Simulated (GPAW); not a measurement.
# GaP (P6_3mc) in GPAW: notebook

Aim: see how the results for GaP move with the level of theory and the settings. Levels: PBE, C09-vdW, BLYP, LDA. Tasks: band structure, equation of state.

All numbers are computed with GPAW 26.7.0; they aren't measurements. Logs are shortened: lines on timing, memory, paths and dates and some standing lists are left out, and cuts for length are marked. The log counts tension as positive stress, the text compression.

## (1) Starting point

The structure is hexagonal, space group P6_3mc (No. 186). The conventional cell has a = 3.842 Å, b = 3.842 Å, c = 6.333 Å, α = 90.00°, β = 90.00°, γ = 120.00°. Around Ga (site symmetry 3m) lie 4 P at 2.36 to 2.37 Å. P (site symmetry 3m) has 4 Ga at 2.36 to 2.37 Å as nearest neighbours.

Measurements of this composition are mostly on another form, of space group No. 216.

## (2) Band structure, PBE

run.py

```python
from ase.dft.bandgap import bandgap
from ase.io import read, write
from gpaw import GPAW

atoms = read('GaP.cif')

calc = GPAW(mode='lcao',
            h=0.2,
            basis='dz(dzp)',
            xc='PBE',
            kpts={'size': (6, 6, 3), 'gamma': True},
            occupations={'name': 'fermi-dirac', 'width': 0.05},
            convergence={'density': 1e-05, 'energy': 1e-05},
            maxiter=150,
            txt='gpaw.txt')
atoms.calc = calc
energy = atoms.get_potential_energy()
forces = atoms.get_forces()
calc.write('gs.gpw')
write('result.traj', atoms)
print(f'Energy: {energy:.6f} eV')
print('Forces (eV/A):')
print(forces.round(4))
print('Fermi level:', round(calc.get_fermi_level(), 4), 'eV')
print(f'Gap: {bandgap(calc)[0]:.4f} eV, direct: {bandgap(calc, direct=True)[0]:.4f} eV')

path = atoms.cell.bandpath('GMKGALHA,LM,KH', npoints=60, eps=1e-4)
bs_calc = calc.fixed_density(kpts=path, symmetry='off', txt='bands.txt')
bs = bs_calc.band_structure()
bs.write('bs.json')
print(f'Gap on the path: {bandgap(bs_calc)[0]:.4f} eV')
```

GaP.cif

```cif
data_GaP
_cell_length_a 3.84171888
_cell_length_b 3.84171888
_cell_length_c 6.33293273
_cell_angle_alpha 90.00000000
_cell_angle_beta 90.00000000
_cell_angle_gamma 120.00000000
_space_group_name_H-M_alt 'P1'
_space_group_name_Hall 'P 1'
_space_group_IT_number 1
loop_
_space_group_symop_operation_xyz
'x,y,z'
loop_
_atom_site_label
_atom_site_type_symbol
_atom_site_symmetry_multiplicity
_atom_site_Wyckoff_symbol
_atom_site_fract_x
_atom_site_fract_y
_atom_site_fract_z
_atom_site_occupancy
Ga1 Ga 1 a 0.3333333333 0.6666666667 0.0000544900 1
Ga2 Ga 1 a 0.6666666667 0.3333333333 0.5000544900 1
P1 P 1 a 0.3333333333 0.6666666667 0.3739455100 1
P2 P 1 a 0.6666666667 0.3333333333 0.8739455100 1
```

Potentials or basis: GPAW PAW data sets (gpaw-data 1.2.1), lcao:dz(dzp).

The run is started by

```
$ OMP_NUM_THREADS=1 python run.py
```

gpaw.txt:

```text
__  _  _
 | _ |_)|_||  |
 |__||  | ||/\| - 26.7.0

Input parameters:
  mode=LCAO(),
  basis={'default': 'dz(dzp)'},
  convergence={'density': 1e-05, 'energy': 1e-05},
  h=0.2,
  kpts=MonkhorstPack(size=(6, 6, 3), gamma=True),
  maxiter=150,
  occupations=Occupations(name='fermi-dirac', width=0.05),
  xc=XC(name='PBE')

            P

            Ga
        P

        Ga

Atoms  # Å, Bohr magnetons
|   | symbol |         x |        y |        z |    initial magnetic moments |
|---|--------|-----------|----------|----------|-----------------------------|
| 0 |     Ga | -0.000000 | 2.218017 | 0.000345 | ( 0.0000,  0.0000,  0.0000) |
| 1 |     Ga |  1.920859 | 1.109009 | 3.166811 | ( 0.0000,  0.0000,  0.0000) |
| 2 |      P | -0.000000 | 2.218017 | 2.368172 | ( 0.0000,  0.0000,  0.0000) |
| 3 |      P |  1.920859 | 1.109009 | 5.534638 | ( 0.0000,  0.0000,  0.0000) |

Unit cell  # Å
| periodic |         x |        y |        z |  lengths |     angles |
|----------|-----------|----------|----------|----------|------------|
|      yes |  3.841719 | 0.000000 | 0.000000 | 3.841719 |  90.000000 |
|      yes | -1.920859 | 3.327026 | 0.000000 | 3.841719 |  90.000000 |
|      yes |  0.000000 | 0.000000 | 6.332933 | 6.332933 | 120.000000 |

Number of symmetries: 6
Symmetry operations  # r_c * U_cc + t_c -> r_c
|   | kind |            matrix            |
|---|------|------------------------------|
| 0 |  σ   |  1, 1, 0,  0,-1, 0,  0, 0, 1 |
| 1 |  E   |  1, 0, 0,  0, 1, 0,  0, 0, 1 |
| 2 |  C3  |  0, 1, 0, -1,-1, 0,  0, 0, 1 |
| 3 |  σ   |  0,-1, 0, -1, 0, 0,  0, 0, 1 |
| 4 |  σ   | -1, 0, 0,  1, 1, 0,  0, 0, 1 |
| 5 |  C3  | -1,-1, 0,  1, 0, 0,  0, 0, 1 |

BZ-sampling:
  Number of BZ points: 108
  Number of IBZ points: 17

  Monkhorst-Pack size: [6, 6, 3]
  Monkhorst-Pack shift: [0.08333333333333333, 0.08333333333333333, 0.0]

K-points  # in reciprocal-cell coordinates
|     |                                coordinates |     weight |
|-----|--------------------------------------------|------------|
|   0 | (  0.00000000,   0.00000000,   0.00000000) | 0.00925926 |
|   1 | (  0.00000000,   0.00000000,   0.33333333) | 0.01851852 |
|   2 | (  0.16666667,   0.00000000,  -0.33333333) | 0.05555556 |
|   3 | (  0.16666667,   0.00000000,   0.00000000) | 0.05555556 |
|   4 | (  0.16666667,   0.00000000,   0.33333333) | 0.05555556 |
|   5 | (  0.33333333,  -0.16666667,   0.00000000) | 0.05555556 |
|   6 | (  0.33333333,  -0.16666667,   0.33333333) | 0.11111111 |
|   7 | (  0.33333333,   0.00000000,  -0.33333333) | 0.05555556 |
|   8 | (  0.33333333,   0.00000000,   0.00000000) | 0.05555556 |
|   9 | (  0.33333333,   0.00000000,   0.33333333) | 0.05555556 |
| ... |                                            |            |
|  16 | (  0.50000000,   0.50000000,   0.33333333) | 0.05555556 |

basis functions: 32
Spin-components: 1 (collinear spins)
Bands:           14
Projectors:      20
Spin-degeneracy: 2
Datatype:        <class 'complex'>

Parallelization:
  kpt:    1
  domain: 1
  band:   1

Density:
  Valence electrons: 16.0
  Components: 1
  Grid points: [16 16 32]
  Charge: 0.0  # |e|

Potential:
  Grid points: [16 16 32]

species:
  Ga:
    name:    Gallium
    Z:       31.0
    valence: 3
    core:    28
    charge:  0.0  # [|e|]
    compensation charges:
      type: gauss
      rc: 0.37  # [Å]
      lmax: 2
    cutoffs:
      filter: 2.06  # [Å]
      core: 4.17  # [Å]
    projectors
    | kind |    occ | energy [eV] | rcut [Å] |
    |------|--------|-------------|----------|
    |   4s |  2.000 |      -8.945 |    1.164 |
    |   4p |  1.000 |      -2.580 |    1.164 |
    |    s |        |      18.266 |    1.164 |
    |    p |        |      24.631 |    1.164 |
    |    d |        |       0.000 |    1.164 |

    LCAO basis set for Ga:
      Name: dz(dzp)
      File: <dir>
      Number of radial functions: 4
      Number of spherical harmonics: 8
        l=0, rc=7.2656 Bohr: 4s-sz confined orbital
        l=1, rc=10.3438 Bohr: 4p-sz confined orbital
        l=0, rc=4.1406 Bohr: 4s-dz split-valence wave
        l=1, rc=6.0938 Bohr: 4p-dz split-valence wave
      Number of RI-basis functions 0

  P:
    name:    Phosphorus
    Z:       15.0
    valence: 5
    core:    10
    charge:  0.0  # [|e|]
    compensation charges:
      type: gauss
      rc: 0.30  # [Å]
      lmax: 2
    cutoffs:
      filter: 1.69  # [Å]
      core: 1.81  # [Å]
    projectors
    | kind |    occ | energy [eV] | rcut [Å] |
    |------|--------|-------------|----------|
    |   3s |  2.000 |     -13.968 |    0.953 |
    |   3p |  3.000 |      -5.506 |    0.953 |
    |    s |        |      13.244 |    0.953 |
    |    p |        |      21.705 |    0.953 |
    |    d |        |       0.000 |    0.953 |

    LCAO basis set for P:
      Name: dz(dzp)
      File: <dir>
      Number of radial functions: 4
      Number of spherical harmonics: 8
        l=0, rc=6.0938 Bohr: 3s-sz confined orbital
        l=1, rc=7.7031 Bohr: 3p-sz confined orbital
        l=0, rc=3.4375 Bohr: 3s-dz split-valence wave
        l=1, rc=4.4688 Bohr: 3p-dz split-valence wave
      Number of RI-basis functions 0

Reference energy: -124375.170375  # eV

eigensolver:
  <gpaw.new.lcao.eigensolver.LCAOEigensolver object>
density mixing:
  MSR1-Mixer
  Pratt-step length: 0.05
  Maximum mixing coefficient: 0.75
  Old densities: 10
  SVD Regularization: 0.005
  Good broyden scale: 1.0
  Trust region scale: 1.0
  Backstep threshold: 4.0
  History deletion threshold: 6.0
  Fourier metric: weight=20.0, sigma=0.015

occupation numbers:
  Fermi-Dirac:
    width: 0.0500  # eV

FastPoissonSolver using
    Stencil: 8*3+1=25 point O(h^6) finite-difference Laplacian
    FFT axes: [np.int64(0), np.int64(1), np.int64(2)]
    FST axes: []

xc functional:
  name: PBE with 2 nearest neighbor stencil
interpolation: tri-quintic # 5. degree polynomial

            P

            Ga
        P

        Ga

Atoms  # Å, Bohr magnetons
|   | symbol |         x |        y |        z |    initial magnetic moments |
|---|--------|-----------|----------|----------|-----------------------------|
| 0 |     Ga | -0.000000 | 2.218017 | 0.000345 | ( 0.0000,  0.0000,  0.0000) |
| 1 |     Ga |  1.920859 | 1.109009 | 3.166811 | ( 0.0000,  0.0000,  0.0000) |
| 2 |      P | -0.000000 | 2.218017 | 2.368172 | ( 0.0000,  0.0000,  0.0000) |
| 3 |      P |  1.920859 | 1.109009 | 5.534638 | ( 0.0000,  0.0000,  0.0000) |

Unit cell  # Å
| periodic |         x |        y |        z |  lengths |     angles |
|----------|-----------|----------|----------|----------|------------|
|      yes |  3.841719 | 0.000000 | 0.000000 | 3.841719 |  90.000000 |
|      yes | -1.920859 | 3.327026 | 0.000000 | 3.841719 |  90.000000 |
|      yes |  0.000000 | 0.000000 | 6.332933 | 6.332933 | 120.000000 |

Number of symmetries: 6
Symmetry operations  # r_c * U_cc + t_c -> r_c
|   | kind |            matrix            |
|---|------|------------------------------|
| 0 |  σ   |  1, 1, 0,  0,-1, 0,  0, 0, 1 |
| 1 |  E   |  1, 0, 0,  0, 1, 0,  0, 0, 1 |
| 2 |  C3  |  0, 1, 0, -1,-1, 0,  0, 0, 1 |
| 3 |  σ   |  0,-1, 0, -1, 0, 0,  0, 0, 1 |
| 4 |  σ   | -1, 0, 0,  1, 1, 0,  0, 0, 1 |
| 5 |  C3  | -1,-1, 0,  1, 0, 0,  0, 0, 1 |

BZ-sampling:
  Number of BZ points: 108
  Number of IBZ points: 17

  Monkhorst-Pack size: [6, 6, 3]
  Monkhorst-Pack shift: [0.08333333333333333, 0.08333333333333333, 0.0]

K-points  # in reciprocal-cell coordinates
|     |                                coordinates |     weight |
|-----|--------------------------------------------|------------|
|   0 | (  0.00000000,   0.00000000,   0.00000000) | 0.00925926 |
|   1 | (  0.00000000,   0.00000000,   0.33333333) | 0.01851852 |
|   2 | (  0.16666667,   0.00000000,  -0.33333333) | 0.05555556 |
|   3 | (  0.16666667,   0.00000000,   0.00000000) | 0.05555556 |
|   4 | (  0.16666667,   0.00000000,   0.33333333) | 0.05555556 |
|   5 | (  0.33333333,  -0.16666667,   0.00000000) | 0.05555556 |
|   6 | (  0.33333333,  -0.16666667,   0.33333333) | 0.11111111 |
|   7 | (  0.33333333,   0.00000000,  -0.33333333) | 0.05555556 |
|   8 | (  0.33333333,   0.00000000,   0.00000000) | 0.05555556 |
|   9 | (  0.33333333,   0.00000000,   0.33333333) | 0.05555556 |
| ... |                                            |            |
|  16 | (  0.50000000,   0.50000000,   0.33333333) | 0.05555556 |

basis functions: 32
Spin-components: 1 (collinear spins)
Bands:           14
Projectors:      20
Spin-degeneracy: 2
Datatype:        <class 'complex'>

Parallelization:
  kpt:    1
  domain: 1
  band:   1

Density:
  Valence electrons: 16.0
  Components: 1
  Grid points: [16 16 32]
  Charge: 0.0  # |e|

Potential:
  Grid points: [16 16 32]

species:
  Ga:
    name:    Gallium
    Z:       31.0
    valence: 3
    core:    28
    charge:  0.0  # [|e|]
    compensation charges:
      type: gauss
      rc: 0.37  # [Å]
      lmax: 2
    cutoffs:
      filter: 2.06  # [Å]
      core: 4.17  # [Å]
    projectors
    | kind |    occ | energy [eV] | rcut [Å] |
    |------|--------|-------------|----------|
    |   4s |  2.000 |      -8.945 |    1.164 |
    |   4p |  1.000 |      -2.580 |    1.164 |
    |    s |        |      18.266 |    1.164 |
    |    p |        |      24.631 |    1.164 |
    |    d |        |       0.000 |    1.164 |

    LCAO basis set for Ga:
      Name: dz(dzp)
      File: <dir>
      Number of radial functions: 4
      Number of spherical harmonics: 8
        l=0, rc=7.2656 Bohr: 4s-sz confined orbital
        l=1, rc=10.3438 Bohr: 4p-sz confined orbital
        l=0, rc=4.1406 Bohr: 4s-dz split-valence wave
        l=1, rc=6.0938 Bohr: 4p-dz split-valence wave
      Number of RI-basis functions 0

  P:
    name:    Phosphorus
    Z:       15.0
    valence: 5
    core:    10
    charge:  0.0  # [|e|]
    compensation charges:
      type: gauss
      rc: 0.30  # [Å]
      lmax: 2
    cutoffs:
      filter: 1.69  # [Å]
      core: 1.81  # [Å]
    projectors
    | kind |    occ | energy [eV] | rcut [Å] |
    |------|--------|-------------|----------|
    |   3s |  2.000 |     -13.968 |    0.953 |
    |   3p |  3.000 |      -5.506 |    0.953 |
    |    s |        |      13.244 |    0.953 |
    |    p |        |      21.705 |    0.953 |
    |    d |        |       0.000 |    0.953 |

    LCAO basis set for P:
      Name: dz(dzp)
      File: <dir>
      Number of radial functions: 4
      Number of spherical harmonics: 8
        l=0, rc=6.0938 Bohr: 3s-sz confined orbital
        l=1, rc=7.7031 Bohr: 3p-sz confined orbital
        l=0, rc=3.4375 Bohr: 3s-dz split-valence wave
        l=1, rc=4.4688 Bohr: 3p-dz split-valence wave
      Number of RI-basis functions 0

Reference energy: -124375.170375  # eV

eigensolver:
  <gpaw.new.lcao.eigensolver.LCAOEigensolver object>
density mixing:
  MSR1-Mixer
  Pratt-step length: 0.05
  Maximum mixing coefficient: 0.75
  Old densities: 10
  SVD Regularization: 0.005
  Good broyden scale: 1.0
  Trust region scale: 1.0
  Backstep threshold: 4.0
  History deletion threshold: 6.0
  Fourier metric: weight=20.0, sigma=0.015

occupation numbers:
  Fermi-Dirac:
    width: 0.0500  # eV

FastPoissonSolver using
    Stencil: 8*3+1=25 point O(h^6) finite-difference Laplacian
    FFT axes: [np.int64(0), np.int64(1), np.int64(2)]
    FST axes: []

xc functional:
  name: PBE with 2 nearest neighbor stencil
interpolation: tri-quintic # 5. degree polynomial

convergence criteria:
- Maximum integral of absolute [dens]ity change: 1e-05 electrons / valence electron
- Maximum [total energy] change in last 3 cyles: 1e-05 eV / valence electron
- Maximum integral of absolute [eigenst]ate change: 4e-08 eV^2 / valence electron
maximum number of iterations: 150

SCF iterations
|iter     | |      energy | eigst |  dens |
|---------|-|-------------|-------|-------|
|iter:   1| |  -17.085531 |      c|       |
|iter:   2| |  -17.045466 |      c| -0.96 |
|iter:   3| |  -16.906127 |      c| -1.00 |
|iter:   4| |  -16.909428 |      c| -1.64 |
|iter:   5| |  -16.909831 |      c| -2.09 |
|iter:   6| |  -16.909832 |      c| -3.93 |
|iter:   7| |  -16.909832c|      c| -4.33 |
|iter:   8| |  -16.909832c|      c| -5.73c|

Converged in 8 steps
Energy contributions relative to reference atoms: (reference = -124375.170375)

Energy contributions:
  Kinetic:          65.755680
  Coulomb:         -57.937302
  Zero:              0.142448
  External:          0.000000
  Xc:              -24.870658
  Entropy:          -0.000000
  Spinorbit:         0.000000
  ----------------------------
  Free energy:     -16.909832
  Extrapolated:    -16.909832

dipole moment: (-0.000000, 0.000000, -12.543670)  # |e|*Ang

Fermi level: 6.020
Eigenvalues  # (at kpt = [0.000, 0.000, 0.000])
| band index |      eig [eV] | occ [0-2] |
|------------|---------------|-----------|
|          0 |        -7.547 |     2.000 |
|          1 |        -5.598 |     2.000 |
|          2 |        -1.680 |     2.000 |
|          3 |         3.867 |     2.000 |
|          4 |         3.867 |     2.000 |
|          5 |         4.961 |     2.000 |
|          6 |         5.117 |     2.000 |
|          7 |         5.117 |     2.000 |
|          8 |         6.901 |     0.000 |
|          9 |         6.975 |     0.000 |
|         10 |         9.691 |     0.000 |
|         11 |         9.691 |     0.000 |
|         12 |        10.032 |     0.000 |
|         13 |        11.794 |     0.000 |

Gap: 1.784 eV
Transition (v -> c):
  (s=0, k=0, n=7, [0.00, 0.00, 0.00]) -> (s=0, k=0, n=8, [0.00, 0.00, 0.00])
No difference between direct/indirect transitions

Forces  # eV/Ang
|        x |        y |        z |
|----------|----------|----------|
|  0.00000 |  0.00000 |  0.04774 |  # Ga   0
| -0.00000 | -0.00000 |  0.04774 |  # Ga   1
|  0.00000 |  0.00000 | -0.05194 |  # P    2
| -0.00000 |  0.00000 | -0.05194 |  # P    3

# Writing to gs.gpw (mode='')
```

It took 14 s on 1 thread of AMD EPYC 9R45 (Zen 5), shared host; peak memory 0.18 GiB.

These settings aren't checked as converged: the numbers below hold their error.

Results:

```yaml
Free_energy: -16.9098 eV
Largest_force: 0.052 eV/Å
Band_gap_on_the_k_mesh: 1.78 eV, direct
Band_gap_along_the_path: 1.78 eV, direct
```

Caveat: the real-space grid adds noise to forces; the basis of atomic orbitals isn't converged, which shifts pressures, moduli and gaps.

## (3) Equation of state, C09-vdW

run.py

```python
from ase.eos import EquationOfState
from ase.io import Trajectory, read
from ase.units import GPa
from gpaw import GPAW, PW

atoms = read('POSCAR')

traj = Trajectory('eos.traj', 'w')
volumes, energies = [], []
for x in [0.94, 0.96, 0.98, 1.0, 1.02, 1.04, 1.06]:
    a = atoms.copy()
    a.set_cell(atoms.cell * x**(1 / 3), scale_atoms=True)
    calc = GPAW(mode=PW(600),
                xc={'name': 'C09-vdW', 'backend': 'libvdwxc'},
                kpts={'size': (6, 6, 3), 'gamma': True},
                occupations={'name': 'fermi-dirac', 'width': 0.05},
                nbands=18,
                convergence={'density': 1e-05, 'energy': 1e-05},
                maxiter=150,
                txt=f'eos-{x:.2f}.txt')
    a.calc = calc
    energies.append(a.get_potential_energy(force_consistent=True))
    volumes.append(a.get_volume())
    calc.write(f'eos-{x:.2f}.gpw')
    traj.write(a)
    print(f'{x:.2f} {volumes[-1]:10.4f} A^3 {energies[-1]:14.6f} eV', flush=True)

v0, e0, B = EquationOfState(volumes, energies, eos='birchmurnaghan').fit()
print(f'V0 = {v0:.4f} A^3, E0 = {e0:.6f} eV, B0 = {B / GPa:.2f} GPa')
```

POSCAR

```
GaP
1.0
    3.8417188846      0.0000000000      0.0000000000
   -1.9208594423      3.3270261483      0.0000000000
    0.0000000000      0.0000000000      6.3329327300
Ga P
2 2
Direct
    0.3333333333      0.6666666667      0.0000544900
    0.6666666667      0.3333333333      0.5000544900
    0.3333333333      0.6666666667      0.3739455100
    0.6666666667      0.3333333333      0.8739455100
```

Potentials or basis: GPAW PAW data sets (gpaw-data 1.2.1), pw.

The run is started by

```
$ OMP_NUM_THREADS=1 python run.py
```

Wall time 44 s (1 thread of AMD EPYC 9R45 (Zen 5), shared host); peak memory 0.32 GiB.

Results (log left out):

```
Equilibrium volume                        : 20.80 Å³/atom
Bulk modulus at fixed shape and positions : 86 GPa
Pressure derivative of the bulk modulus   : 4.3
```

Energy against volume, from the lowest point:
```
volume (Å³/atom)  energy (meV/atom)
          19.022              47.16
          19.427              26.92
          19.831              12.75
          20.236               3.95
          20.641               0.00
          21.046               0.46
          21.450               4.88
```

Caveat: the data sets keep Ga 3d, Li 1s and Be 1s frozen, and some such compounds lay over 1.5 % in volume off other programs; the cell was scaled at fixed shape and fractional positions, which overstates the stiffness of a crystal with free parameters, most of all of layers and chains; the PAW data sets were made with another functional, which shifts forces and pressure a little.

[end of part 1 of 2]
